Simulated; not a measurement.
# BaAs2Pd2 (P4/mmm): notebook, part 2 of 2

The steps go on from the part before.

**4. Relaxation of cell and atoms, PBEsol+D4**

File input.yaml:

```yaml
crystal:
  lattice:
    - [4.37614244, 0.0, 0.0]
    - [0.0, 4.37614244, 0.0]
    - [0.0, 0.0, 5.78547594]
  atoms:
    - { symbol: Ba, position: [0.0, 0.0, 0.0] }
    - { symbol: Pd, position: [0.0, 0.5, 0.5] }
    - { symbol: Pd, position: [0.5, 0.0, 0.5] }
    - { symbol: As, position: [0.5, 0.5, 0.27529316] }
    - { symbol: As, position: [0.5, 0.5, 0.72470684] }
hamiltonian:
  xc: pbesol
  pseudopotentials: { kind: paw }
  dispersion: d4
kpoints:
  mp_grid: { grid: [6, 6, 5] }
scf:
  occupations: { method: fermi_dirac, width: 0.05 }
output:
  forces: true
  stress: true
relax:
  f_tol: 0.01
  max_steps: 40
  cell: { stress_tol: 0.05 }
```

Potentials or basis: built-in PAW.

Run with:

```bash
$ dft run input.yaml --threads 2 --pin off --max-ram 5632MiB --backend cpu --events-out ev --progress --plain --runs-dir out
```

The log of the run:

```text
Warning: RAYON_NUM_THREADS=2 ignored (pool sized by the plan → 2); use --threads N
Engine: dft, x86_64-unknown-linux-gnu
Pseudopotentials: kind: paw
Pseudopotential: Ba, paw, valence charge 10, recommended cutoff 420 eV (normal), Ba.paw
Pseudopotential: Pd, paw, valence charge 18, recommended cutoff 420 eV (normal), Pd.paw
Pseudopotential: As, paw, valence charge 15, recommended cutoff 420 eV (normal), As.paw
Functional definition: PBEsol
  exchange = pbesol_x
  correlation = pbesol_c
Crystal: 5 atoms, lattice volume = 110.795 Å³
Basis set: ecut = 420 eV, 2147 PW (Γ), exchange–correlation on 60×60×80 points (8 copies of the dense FFT grid, shifted against one another)
Bands: 46, of which v1, the nominal top of the filled ones, is band 38 counted from 1 (37 counted from 0)
Symmetry: 16 space group operations
Space group: P4/mmm (ITA 123), of the structure as read, at distance tolerance 4.8e-5 Å
k-points: 30 of 180
Non-local potential: Ba, projectors of the file, l = 0: 3, l = 1: 2, l = 2: 2, l = 3: 2
Non-local potential: Pd, projectors of the file, l = 0: 2, l = 1: 2, l = 2: 2, l = 3: 1
Non-local potential: As, projectors of the file, l = 0: 2, l = 1: 2, l = 2: 3, l = 3: 1
PAW form: soft (Blöchl's): semilocal exchange-correlation on the pseudo side does not see the compensation charge
PAW frozen core: Ba, regenerated for the run's functional, and the local potential with it (the file was generated under x = pbe(κ = 0.804, μ = 0.2195149727645171), c = pbe(β = 0.06672455060314922))
PAW frozen core: Pd, regenerated for the run's functional, and the local potential with it (the file was generated under x = pbe(κ = 0.804, μ = 0.2195149727645171), c = pbe(β = 0.06672455060314922))
PAW frozen core: As, regenerated for the run's functional, and the local potential with it (the file was generated under x = pbe(κ = 0.804, μ = 0.2195149727645171), c = pbe(β = 0.06672455060314922))
PAW one-centre angular grid: Ba, 194 points (default); XC on 64 Gauss nodes
PAW one-centre angular grid: Pd, 590 points (default); XC on 64 Gauss nodes
PAW one-centre angular grid: As, 590 points (default); XC on 64 Gauss nodes
Initial density: superposition of atomic densities (neutral atoms: chi_scale 0, normalization atom), corrected by the library's trained network
Initial wavefunctions: pseudopotential atomic-orbital guess
Functional: x = pbesol(κ = 0.804, μ = 0.12345679012345678), c = pbesol(β = 0.046)
SCF iter   1: F=—  HF=-29306.949960 eV  |F-HF|=—  |Δ(HF+E_count)|=         —  Δρ=6.02e-3  dr2=4.86e-2  ethr=1.77e-3  ⟨swp⟩=7.5  Hψ=5670  notcnv=0  defer=11
preconditioner: auto → Resta (q_TF=auto, 2.562 Å⁻¹)  ε∞=7.2  [insulator: Δε(μ)=0.195 eV  Ē_g=8.753 eV  σ=0.050 eV  W_gap=0.56  n_scr=28 (ndim 8)  ℏωp=21.7 eV  f_vac=0.004  D(μ)=0.74/eV (n_scr^D=2)  ε∞_Penn≈7.2]
SCF iter   2: F=—  HF=-29306.940119 eV  |F-HF|=—  |Δ(HF+E_count)|=   9.84e-3  Δρ=2.89e-3  dr2=1.16e-2  ethr=6.39e-5  ⟨swp⟩=2.2  Hψ=2894  notcnv=0  defer=53
SCF iter   3: F=—  HF=-29306.936766 eV  |F-HF|=—  |Δ(HF+E_count)|=   3.35e-3  Δρ=6.32e-4  dr2=1.20e-3  ethr=1.53e-5  ⟨swp⟩=2.0  Hψ=2112  notcnv=0  defer=53
SCF iter   4: F=—  HF=-29306.936545 eV  |F-HF|=—  |Δ(HF+E_count)|=   2.21e-4  Δρ=2.17e-4  dr2=1.24e-4  ethr=1.58e-6  ⟨swp⟩=2.1  Hψ=1878  notcnv=0  defer=53
SCF iter   5: F=—  HF=-29306.936513 eV  |F-HF|=—  |Δ(HF+E_count)|=   3.24e-5  Δρ=7.69e-5  dr2=1.06e-5  ethr=1.63e-7  ⟨swp⟩=2.0  Hψ=2395  notcnv=0  defer=53
SCF iter   6: F=—  HF=-29306.936549 eV  |F-HF|=—  |Δ(HF+E_count)|=   3.65e-5  Δρ=2.57e-5  dr2=9.96e-7  ethr=1.39e-8  ⟨swp⟩=2.0  Hψ=2251  notcnv=0  defer=53
SCF iter   7: F=—  HF=-29306.936549 eV  |F-HF|=—  |Δ(HF+E_count)|=   2.74e-7  Δρ=1.21e-5  dr2=2.06e-7  ethr=1.31e-9  ⟨swp⟩=2.0  Hψ=2363  notcnv=0  defer=53
SCF iter   8: F=-29306.936549 eV  HF=-29306.936549 eV  |F-HF|=9.42e-10  |Δ(HF+E_count)|=   2.19e-8  Δρ=2.40e-6  dr2=5.80e-9  ethr=1.32e-10  ⟨swp⟩=5.1  Hψ=4990  notcnv=0
SCF 1 converged in 8 iterations: F = -29306.936549 eV  dr2 = 5.80e-9
[... 49 lines left out ...]
SCF iter   5: F=—  HF=-29307.059010 eV  |F-HF|=—  |Δ(HF+E_count)|=   2.37e-7  Δρ=6.62e-6  dr2=4.92e-8  ethr=8.18e-10  ⟨swp⟩=2.0  Hψ=2303  notcnv=0
SCF iter   6: F=-29307.059010 eV  HF=-29307.059010 eV  |F-HF|=3.99e-9  |Δ(HF+E_count)|=   5.37e-9  Δρ=2.32e-6  dr2=7.57e-9  ethr=2.95e-11  ⟨swp⟩=5.4  Hψ=5384  notcnv=0
SCF 5 converged in 6 iterations: F = -29307.059010 eV  dr2 = 7.57e-9
relax step   5: F+E_penalty+E_count = -29307.05901048 eV  Δ(F+E_penalty+E_count) = -1.433e-4 eV  max|allowed force component| = 4.531e-4 eV/Å  Δτ_max = 0.0036 Å  P = +0.001 GPa  Ω = 103.042 Å³  energy of the carried Pulay correction = +1.224e-3 eV  (6 SCF iters, dr2 threshold 2.24e-8 eV, accepted)
Initial wavefunctions: pseudopotential atomic-orbital guess (no wavefunctions were taken with the density)
iter 1 solved again at ethr=2.21e-6 eV; its pass at ethr=3.10e-3 eV (dr2=1.68e-3 eV) is discarded
SCF iter   1: F=—  HF=-29307.057585 eV  |F-HF|=—  |Δ(HF+E_count)|=         —  Δρ=1.03e-4  dr2=1.90e-6  ethr=2.21e-6  ⟨swp⟩=2.9  Hψ=8833  notcnv=0
eigensolver tolerance schedule: the retry pair's looser diagonalisation over-reported the residual by 883.61 of it (diagonalisation noise at 1.70 of the residual, at the tolerance the schedule requests for it); recorded, not acted on — ethr = c·dr2/N_el stays at c = 1.0e-1
preconditioner: auto → Kerker (q_TF=auto, 2.593 Å⁻¹)  [metal: Δε(μ)=0.090 eV  Ē_g=8.979 eV  σ=0.050 eV  W_gap=0.38  n_scr=28 (ndim 8)  ℏωp=22.5 eV  f_vac=0.000  D(μ)=1.60/eV (n_scr^D=6)]
SCF iter   2: F=—  HF=-29307.057625 eV  |F-HF|=—  |Δ(HF+E_count)|=   3.92e-5  Δρ=5.33e-5  dr2=6.84e-7  ethr=2.50e-9  ⟨swp⟩=2.7  Hψ=2574  notcnv=0
SCF iter   3: F=—  HF=-29307.057625 eV  |F-HF|=—  |Δ(HF+E_count)|=   1.70e-7  Δρ=1.55e-5  dr2=9.46e-8  ethr=9.00e-10  ⟨swp⟩=2.5  Hψ=2529  notcnv=0
SCF iter   4: F=—  HF=-29307.057625 eV  |F-HF|=—  |Δ(HF+E_count)|=   3.42e-9  Δρ=2.48e-6  dr2=5.89e-9  ethr=1.24e-10  ⟨swp⟩=2.0  Hψ=2178  notcnv=0
SCF iter   5: F=—  HF=-29307.057625 eV  |F-HF|=—  |Δ(HF+E_count)|=   1.99e-9  Δρ=1.00e-6  dr2=1.41e-9  ethr=7.75e-12  ⟨swp⟩=2.0  Hψ=2364  notcnv=0
SCF iter   6: F=—  HF=-29307.057625 eV  |F-HF|=—  |Δ(HF+E_count)|=  4.29e-10  Δρ=1.89e-7  dr2=9.53e-11  ethr=1.86e-12  ⟨swp⟩=2.1  Hψ=2256  notcnv=0
SCF iter   7: F=-29307.057625 eV  HF=-29307.057625 eV  |F-HF|=7.28e-12  |Δ(HF+E_count)|=  1.46e-11  Δρ=5.70e-8  dr2=7.89e-12  ethr=1.00e-12  ⟨swp⟩=4.2  Hψ=4921  notcnv=0
SCF 6 converged in 7 iterations: F = -29307.057625 eV  dr2 = 7.89e-12
relax step   6: F+E_penalty+E_count = -29307.05762467 eV  Δ(F+E_penalty+E_count) = +1.386e-3 eV  max|allowed force component| = 6.559e-4 eV/Å  Δτ_max = 0.0000 Å  P = +0.007 GPa  Ω = 103.042 Å³  stress off target by 8.70e-3 GPa  SCF on the basis re-selected at this cell (its energy is not comparable with the rows above)  (7 SCF iters)
basis re-selected at this cell: Δ(F+E_penalty+E_count) = +1.386e-3 eV, ΔP = +0.007 GPa vs the last step (what re-selecting the basis moved, of the pressure what is left beyond the Pulay correction that the steps carried, after the strain that the cell walked since its last selection, with what the two solves' SCF thresholds leave and, on support functions, any second-order correction that the steps lacked; it is no measure of the basis error at this ecutwfc). This SCF's stress stands 8.70e-3 GPa from its target on what of the cell is left free (relax.cell.stress_tol is 5.00e-2 GPa) and its largest allowed force component is 6.56e-4 eV/Å (relax.f_tol is 1.00e-2 eV/Å): within both
SCF converged after 7 iterations
Free energy (F): -29307.057625 eV
Harris-Foulkes:  -29307.057625 eV  (|F-HF|=7.28e-12)
Internal energy: -29307.042792 eV  (E = F + TS)
E sigma→0 (E₀):  -29307.050208 eV
Entropy (-TS):   -0.014833 eV (-2.967 meV/atom)
Fermi energy:    13.791508 eV
--- Per-component energies (eV) ---
  E_band       = -854.270970
  E_kinetic    = 1410.170387
  E_local      = -9468.136445  (includes V_loc(G=0)·N_el)
  E_nonlocal   = -837.250130
  E_hartree    = 4500.375661
  E_xc         = -663.121621
  E_vxc        = -721.176558  (∫ρ·V_xc dr)
  E_paw        = -16099.081069  (= ΣΔE_a)
  E_vpaw       = -238.630086  (= ΣTr[D̂ρ^β])
  E_aug_tail   = 0.000441  (compensation charges beyond the density's cutoff)
  E_ewald      = -8151.512336
  E_disp       = -1.177018  (pairwise vdW)
  E_core_change = 2.689339  (= ΣΔE_core)
  E_smearing   = -0.014833  (= −TS)
  E_closure    = -0.000000  (closes the sum)
  Σ components = -29307.057625   (vs F -29307.057625, Δ=0.00e0)
--- Forces (eV/Å), atoms counted from 1 ---
  atom   1  Ba     0.00000000    -0.00000000     0.00000000
  atom   2  Pd     0.00000000    -0.00000000     0.00000000
  atom   3  Pd     0.00000000     0.00000000     0.00000000
  atom   4  As     0.00000000     0.00000000    -0.00065590
  atom   5  As     0.00000000     0.00000000     0.00065590
  max |Σ_I F_I| component: 1.38e-29 eV/Å
--- Stress (GPa, compression-positive) ---
        0.006814       0.000000       0.000000
        0.000000       0.006814       0.000000
        0.000000       0.000000       0.008695
  P = ⅓ Tr σ = 0.0074 GPa (0.074 kbar)
--- Relaxed structure (5 steps of the walk, 5 accepted, 1 SCFs on fresh bases) ---
  F+E_penalty+E_count = -29307.05762467 eV   max|allowed force component| = 6.559e-4 eV/Å   (the final SCF, on the basis selected at the relaxed cell)
  cell:  # Å, volume = 103.0417 Å³
    - [4.296511955516548, -1.3599605403229111e-33, 0.0]
    - [-1.5354393197194159e-33, 4.296511955516548, 0.0]
    - [0.0, 0.0, 5.581887180223819]
  atoms:
    - { symbol: Ba, position: [-2.048516966923719e-34, -4.5385068753597e-36, 0.0] }
    - { symbol: Pd, position: [-5.081752395289118e-35, 0.5, 0.5] }
    - { symbol: Pd, position: [0.5, 6.663353276096286e-35, 0.5] }
    - { symbol: As, position: [0.5, 0.5, 0.2573419888366943] }
    - { symbol: As, position: [0.5, 0.5, 0.7426580111633058] }
```

Wall time 25 s (2 threads of Intel Xeon Platinum 8259CL at 2.50GHz (Skylake/Cascade Lake), shared host); peak memory 0.54 GiB.

Results:

```yaml
Free_energy: -29307.0576 eV
Relaxed_volume: 20.61 Å³/atom
Relaxed_cell: a = 4.297 Å, b = 4.297 Å, c = 5.582 Å, α = 90.00°, β = 90.00°, γ = 90.00°
Space_group_after_relaxing_to_0.05_Å: P4/mmm (No. 123)
Energy_gained_by_relaxing: 24.2 meV/atom
Ionic_steps: 6
Pressure_after_relaxing: 0.0 GPa
```

Step by step:
```csv
step,energy change (eV),largest force (eV/Å),volume (Å³)
1,0.0000,0.3459,110.80
2,-0.1102,0.2804,101.48
3,-0.1214,0.0698,103.34
4,-0.1223,0.0189,103.12
5,-0.1225,0.0005,103.04
6,-0.1211,0.0007,103.04
```

Final structure:
```xyz
5
Lattice="4.2965 0.0000 0.0000 0.0000 4.2965 0.0000 0.0000 0.0000 5.5819" Properties=species:S:1:pos:R:3 pbc="T T T"
Ba    0.0000    0.0000    0.0000
Pd    0.0000    2.1483    2.7909
Pd    2.1483    0.0000    2.7909
As    2.1483    2.1483    1.4365
As    2.1483    2.1483    4.1454
```

Caveat: the plane-wave basis is chosen anew once the cell has moved, so the energies of steps on either side of that aren't comparable; the PAW data sets come from PBE, with cores solved anew for the run's functional, which leaves a small shift of forces and pressure.

**5. Relaxation of cell and atoms, revPBE+D3(BJ)**

Changes to input.yaml since step 4:

```diff
@@ -12,5 +12,5 @@
 hamiltonian:
-  xc: pbesol
+  xc: revpbe
   pseudopotentials: { kind: paw }
-  dispersion: d4
+  dispersion: d3bj
 kpoints:
```

Potentials or basis: built-in PAW.

Run with:

```bash
$ dft run input.yaml --threads 2 --pin off --max-ram 5632MiB --backend cpu --events-out ev --progress --plain --runs-dir out
```

The log of the run:

```text
Warning: RAYON_NUM_THREADS=2 ignored (pool sized by the plan → 2); use --threads N
Engine: dft, x86_64-unknown-linux-gnu
Pseudopotentials: kind: paw
Pseudopotential: Ba, paw, valence charge 10, recommended cutoff 420 eV (normal), Ba.paw
Pseudopotential: Pd, paw, valence charge 18, recommended cutoff 420 eV (normal), Pd.paw
Pseudopotential: As, paw, valence charge 15, recommended cutoff 420 eV (normal), As.paw
Functional definition: revPBE
  parameter kappa = 1.245
  parameter beta = 0.06672455060314922
  exchange = pbe_x(kappa = kappa, mu = beta*pi^2/3)
  correlation = pbe_c(beta = beta)
Crystal: 5 atoms, lattice volume = 110.795 Å³
Basis set: ecut = 420 eV, 2147 PW (Γ), exchange–correlation on 60×60×80 points (8 copies of the dense FFT grid, shifted against one another)
Bands: 46, of which v1, the nominal top of the filled ones, is band 38 counted from 1 (37 counted from 0)
Symmetry: 16 space group operations
Space group: P4/mmm (ITA 123), of the structure as read, at distance tolerance 4.8e-5 Å
k-points: 30 of 180
Non-local potential: Ba, projectors of the file, l = 0: 3, l = 1: 2, l = 2: 2, l = 3: 2
Non-local potential: Pd, projectors of the file, l = 0: 2, l = 1: 2, l = 2: 2, l = 3: 1
Non-local potential: As, projectors of the file, l = 0: 2, l = 1: 2, l = 2: 3, l = 3: 1
PAW form: soft (Blöchl's): semilocal exchange-correlation on the pseudo side does not see the compensation charge
PAW frozen core: Ba, regenerated for the run's functional, and the local potential with it (the file was generated under x = pbe(κ = 0.804, μ = 0.2195149727645171), c = pbe(β = 0.06672455060314922))
PAW frozen core: Pd, regenerated for the run's functional, and the local potential with it (the file was generated under x = pbe(κ = 0.804, μ = 0.2195149727645171), c = pbe(β = 0.06672455060314922))
PAW frozen core: As, regenerated for the run's functional, and the local potential with it (the file was generated under x = pbe(κ = 0.804, μ = 0.2195149727645171), c = pbe(β = 0.06672455060314922))
PAW one-centre angular grid: Ba, 194 points (default); XC on 64 Gauss nodes
PAW one-centre angular grid: Pd, 590 points (default); XC on 64 Gauss nodes
PAW one-centre angular grid: As, 590 points (default); XC on 64 Gauss nodes
Initial density: superposition of atomic densities (neutral atoms: chi_scale 0, normalization atom), corrected by the library's trained network
Initial wavefunctions: pseudopotential atomic-orbital guess
[... 86 lines left out ...]
  E_band       = -843.697167
  E_kinetic    = 1410.855941
  E_local      = -9375.981496  (includes V_loc(G=0)·N_el)
  E_nonlocal   = -851.549748
  E_hartree    = 4463.017667
  E_xc         = -668.389336
  E_vxc        = -722.518353  (∫ρ·V_xc dr)
  E_paw        = -16424.354711  (= ΣΔE_a)
  E_vpaw       = -230.539276  (= ΣTr[D̂ρ^β])
  E_aug_tail   = 0.000464  (compensation charges beyond the density's cutoff)
  E_ewald      = -8190.360821
  E_disp       = -4.460698  (pairwise vdW)
  E_core_change = -0.528104  (= ΣΔE_core)
  E_smearing   = -0.014538  (= −TS)
  E_closure    = -0.000000  (closes the sum)
  Σ components = -29641.765380   (vs F -29641.765380, Δ=0.00e0)
--- Forces (eV/Å), atoms counted from 1 ---
  atom   1  Ba     0.00000000     0.00000000     0.00000000
  atom   2  Pd     0.00000000     0.00000000     0.00000000
  atom   3  Pd     0.00000000     0.00000000     0.00000000
  atom   4  As    -0.00000000     0.00000000    -0.00175565
  atom   5  As    -0.00000000     0.00000000     0.00175565
  max |Σ_I F_I| component: 2.17e-19 eV/Å
--- Stress (GPa, compression-positive) ---
        0.011013       0.000000       0.000000
        0.000000       0.011013       0.000000
        0.000000       0.000000       0.018489
  P = ⅓ Tr σ = 0.0135 GPa (0.135 kbar)
--- Relaxed structure (5 steps of the walk, 5 accepted, 1 SCFs on fresh bases) ---
  F+E_penalty+E_count = -29641.76537977 eV   max|allowed force component| = 1.756e-3 eV/Å   (the final SCF, on the basis selected at the relaxed cell)
  cell:  # Å, volume = 103.6474 Å³
    - [4.3190274951365275, 7.019151175860187e-34, 0.0]
    - [7.019151175860187e-34, 4.3190274951365275, 0.0]
    - [0.0, 0.0, 5.556308698146099]
  atoms:
    - { symbol: Ba, position: [-6.876525568726817e-38, -2.750610227490727e-37, 0.0] }
    - { symbol: Pd, position: [2.7506102274907613e-37, 0.5, 0.4999999999999999] }
    - { symbol: Pd, position: [0.5, 2.578697088273524e-38, 0.4999999999999999] }
    - { symbol: As, position: [0.5, 0.5, 0.2521036672074984] }
    - { symbol: As, position: [0.5, 0.5, 0.7478963327925017] }
```

Wall time 25 s (2 threads of Intel Xeon Platinum 8259CL at 2.50GHz (Skylake/Cascade Lake), shared host); peak memory 0.55 GiB.

Results:

```yaml
Free_energy: -29641.7654 eV
Relaxed_volume: 20.73 Å³/atom
Relaxed_cell: a = 4.319 Å, b = 4.319 Å, c = 5.556 Å, α = 90.00°, β = 90.00°, γ = 90.00°
Space_group_after_relaxing_to_0.05_Å: P4/mmm (No. 123)
Energy_gained_by_relaxing: 26.6 meV/atom
Ionic_steps: 6
Pressure_after_relaxing: 0.0 GPa
```

The path:
| step | energy change (eV) | largest force (eV/Å) | volume (Å³) |
| --- | --- | --- | --- |
| 1 | 0.0000 | 0.7014 | 110.80 |
| 2 | -0.1254 | 0.3032 | 102.91 |
| 3 | -0.1339 | 0.0448 | 103.87 |
| 4 | -0.1350 | 0.0029 | 103.62 |
| 5 | -0.1350 | 0.0015 | 103.65 |
| 6 | -0.1332 | 0.0018 | 103.65 |

Final structure:
```cif
data_structure
_symmetry_space_group_name_H-M 'P 1'
_symmetry_Int_Tables_number 1
_cell_length_a 4.3190
_cell_length_b 4.3190
_cell_length_c 5.5563
_cell_angle_alpha 90.000
_cell_angle_beta 90.000
_cell_angle_gamma 90.000
_cell_volume 103.65
loop_
_atom_site_label
_atom_site_type_symbol
_atom_site_fract_x
_atom_site_fract_y
_atom_site_fract_z
_atom_site_occupancy
Ba1 Ba 0.00000 0.00000 0.00000 1
Pd1 Pd 0.00000 0.50000 0.50000 1
Pd2 Pd 0.50000 0.00000 0.50000 1
As1 As 0.50000 0.50000 0.25210 1
As2 As 0.50000 0.50000 0.74790 1
```

Caveat: the plane-wave basis is chosen anew once the cell has moved, so the energies of steps on either side of that aren't comparable; the PAW data sets come from PBE, with cores solved anew for the run's functional, which leaves a small shift of forces and pressure. The run has no spin-orbit coupling, so splittings on Ba are missing.

**6. Relaxation of cell and atoms, revPBE+D4**

Changes to input.yaml since step 5:

```diff
@@ -14,3 +14,3 @@
   pseudopotentials: { kind: paw }
-  dispersion: d3bj
+  dispersion: d4
 kpoints:
```

Potentials or basis: built-in PAW.

Run with:

```bash
$ dft run input.yaml --threads 2 --pin off --max-ram 5632MiB --backend cpu --events-out ev --progress --plain --runs-dir out
```

Run time: 20 s. Hardware: 2 threads of Intel Xeon Platinum 8259CL at 2.50GHz (Skylake/Cascade Lake), shared host; peak memory 0.54 GiB.

Results (log left out):

- Free energy: -29640.4502 eV
- Relaxed volume: 21.46 Å³/atom
- Relaxed cell: a = 4.356 Å, b = 4.356 Å, c = 5.655 Å, α = 90.00°, β = 90.00°, γ = 90.00°
- Space group after relaxing (to 0.05 Å): P4/mmm (No. 123)
- Energy gained by relaxing: 12.3 meV/atom
- Ionic steps: 5
- Pressure after relaxing: 0.0 GPa

The path:
```csv
step,energy change (eV),largest force (eV/Å),volume (Å³)
1,0.0000,0.7066,110.80
2,-0.0582,0.1961,107.51
3,-0.0618,0.0018,107.73
4,-0.0622,0.0002,107.28
5,-0.0614,0.0001,107.28
```

Final structure:
```cif
data_structure
_symmetry_space_group_name_H-M 'P 1'
_symmetry_Int_Tables_number 1
_cell_length_a 4.3557
_cell_length_b 4.3557
_cell_length_c 5.6545
_cell_angle_alpha 90.000
_cell_angle_beta 90.000
_cell_angle_gamma 90.000
_cell_volume 107.28
loop_
_atom_site_label
_atom_site_type_symbol
_atom_site_fract_x
_atom_site_fract_y
_atom_site_fract_z
_atom_site_occupancy
Ba1 Ba 0.00000 0.00000 0.00000 1
Pd1 Pd 0.00000 0.50000 0.50000 1
Pd2 Pd 0.50000 0.00000 0.50000 1
As1 As 0.50000 0.50000 0.25807 1
As2 As 0.50000 0.50000 0.74193 1
```

Caveat: the plane-wave basis is chosen anew once the cell has moved, so the energies of steps on either side of that aren't comparable; the PAW data sets come from PBE, with cores solved anew for the run's functional, which leaves a small shift of forces and pressure.

**7. Summary**

| task | level | cell | smearing | gap on the mesh (eV) | pressure (GPa) | relaxed volume (Å³/atom) |
| --- | --- | --- | --- | --- | --- | --- |
| single point | PBE | as given | gaussian 0.015 eV | none | 2.5 | - |
| relaxation of cell and atoms | PBEsol+D3(BJ) | relaxed | fermi-dirac 0.05 eV | none | 0.0 | 20.05 |
| relaxation of cell and atoms | PBEsol+D4 | relaxed | fermi-dirac 0.05 eV | - | 0.0 | 20.61 |
| relaxation of cell and atoms | revPBE+D3(BJ) | relaxed | fermi-dirac 0.05 eV | - | 0.0 | 20.73 |
| relaxation of cell and atoms | revPBE+D4 | relaxed | fermi-dirac 0.05 eV | - | 0.0 | 21.46 |

Alike in all rows: potentials or basis built-in PAW; no spin polarisation; k mesh 6 × 6 × 5; cutoff (eV) 420.

Caveats: the plane-wave basis is chosen anew once the cell has moved, so the energies of steps on either side of that aren't comparable (some runs); the PAW data sets come from PBE, with cores solved anew for the run's functional, which leaves a small shift of forces and pressure (some runs); pairwise dispersion overbinds metals, which lowers pressure and volume (some runs).

Absolute energies hang on the potentials; compare differences alone.
